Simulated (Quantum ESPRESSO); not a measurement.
A calculation with Quantum ESPRESSO 7.5 of GeS2 (ASE script, Cartesian positions):

File run.py:

```python
import numpy as np
from ase.calculators.espresso import Espresso, EspressoProfile
from ase.io import read

atoms = read('GeS2.xyz')

input_data = {
    'control': {'calculation': 'scf', 'prefix': 'pwscf', 'outdir': './tmp', 'tprnfor': True, 'tstress': True, 'disk_io': 'nowf'},
    'system': {'ecutwfc': 55.0, 'ecutrho': 440.0, 'nbnd': 36, 'occupations': 'smearing', 'smearing': 'fd', 'degauss': 0.00367493},
    'electrons': {'conv_thr': 1.2e-09, 'electron_maxstep': 120, 'mixing_beta': 0.5},
}
pseudopotentials = {'Ge': 'ge_pbe_v1.4.uspp.F.UPF', 'S': 's_pbe_v1.4.uspp.F.UPF'}
profile = EspressoProfile(command='pw.x', pseudo_dir='pseudo')
dft = Espresso(profile=profile, input_data=input_data, pseudopotentials=pseudopotentials, kpts=(8, 8, 3), koffset=(0, 0, 0))
atoms.calc = dft

print(f'energy {atoms.get_potential_energy():.8f} eV')
print('forces (eV/A)')
print(np.round(atoms.get_forces(), 6))
print('stress (eV/A^3, Voigt)')
print(np.round(atoms.get_stress(), 8))
print(f'Fermi level {dft.get_fermi_level():.4f} eV')
```

File GeS2.xyz:

```xyz
6
Lattice="3.4873495500 0.0000000000 0.0000000000 0.0000000000 3.4873495500 0.0000000000 0.0000000000 0.0000000000 11.3804262100" Properties=species:S:1:pos:R:3 pbc="T T T"
Ge     1.7436747750      1.7436747750      0.0000000000
Ge     0.0000000000      0.0000000000      5.6902131050
S      1.7436747750      0.0000000000      1.4049857675
S      1.7436747750      0.0000000000      7.0951988725
S      0.0000000000      1.7436747750      4.2852273375
S      0.0000000000      1.7436747750      9.9754404425
```

Potentials or basis: SSSP 1.3 efficiency PBE.

Run with:

```console
$ OMP_NUM_THREADS=1 python run.py
```

Measurements of this composition are mostly on another form, of space group No. 14.

Question: Write the same calculation in another form: native input, structure typed inline.

Answer: As run:

File pw.in:

```
&CONTROL
  calculation = 'scf'
  prefix = 'pwscf'
  outdir = './tmp'
  pseudo_dir = './pseudo'
  tprnfor = .true.
  tstress = .true.
  disk_io = 'low'
/
&SYSTEM
  ibrav = 0
  nat = 6
  ntyp = 2
  ecutwfc = 55
  ecutrho = 440
  nbnd = 36
  occupations = 'smearing'
  smearing = 'fd'
  degauss = 0.00367493
/
&ELECTRONS
  conv_thr = 1.2d-09
  electron_maxstep = 120
  mixing_beta = 0.5
/
ATOMIC_SPECIES
Ge    72.6300 ge_pbe_v1.4.uspp.F.UPF
S     32.0600 s_pbe_v1.4.uspp.F.UPF
CELL_PARAMETERS angstrom
   3.4873495500    0.0000000000    0.0000000000
   0.0000000000    3.4873495500    0.0000000000
   0.0000000000    0.0000000000   11.3804262100
ATOMIC_POSITIONS crystal
Ge     0.5000000000    0.5000000000    0.0000000000
Ge     0.0000000000    0.0000000000    0.5000000000
S      0.5000000000    0.0000000000    0.1234563400
S      0.5000000000    0.0000000000    0.6234563400
S      0.0000000000    0.5000000000    0.3765436600
S      0.0000000000    0.5000000000    0.8765436600
K_POINTS automatic
8 8 3 0 0 0
```

The input pp_density.in:

```
&INPUTPP
  prefix = 'pwscf'
  outdir = './tmp'
  filplot = 'density.dat'
  plot_num = 0
/
&PLOT
  nfile = 1
  filepp(1) = 'density.dat'
  iflag = 3
  output_format = 6
  fileout = 'density.cube'
/
```

pp_potential.in

```
&INPUTPP
  prefix = 'pwscf'
  outdir = './tmp'
  filplot = 'potential.dat'
  plot_num = 11
/
&PLOT
  nfile = 1
  filepp(1) = 'potential.dat'
  iflag = 3
  output_format = 6
  fileout = 'potential.cube'
/
```

Potentials or basis: SSSP 1.3 efficiency PBE.

Launch:

```sh
$ OMP_NUM_THREADS=1 pw.x -in pw.in > pw.out
$ OMP_NUM_THREADS=1 pp.x -in pp_density.in > pp_density.out
$ OMP_NUM_THREADS=1 pp.x -in pp_potential.in > pp_potential.out
```

Both were run:

|  | ASE script, Cartesian positions | native input, structure typed inline |
| --- | --- | --- |
| Pressure | 2.4 GPa | 2.4 GPa |
| Largest force | 0.305 eV/Å | 0.305 eV/Å |
| Band gap on the k mesh | 1.14 eV, indirect (least direct gap 1.39 eV) | 1.14 eV, indirect (least direct gap 1.39 eV) |

Keys that steer only the numerical path or the files written may differ.

Caveat: an odd mesh through Γ misses points on the zone boundary, where band edges often lie; this functional lacks dispersion, which binds the layers, so the pressure and a relaxed spacing across them are unreliable.

Of two timed runs behind this (PBE single point; inputs of 6 atoms), the shorter needed 2.7 min of wall time and the longer 2.8 min, on one thread of Arm Neoverse V1. The hosts were shared, so the times are rough.
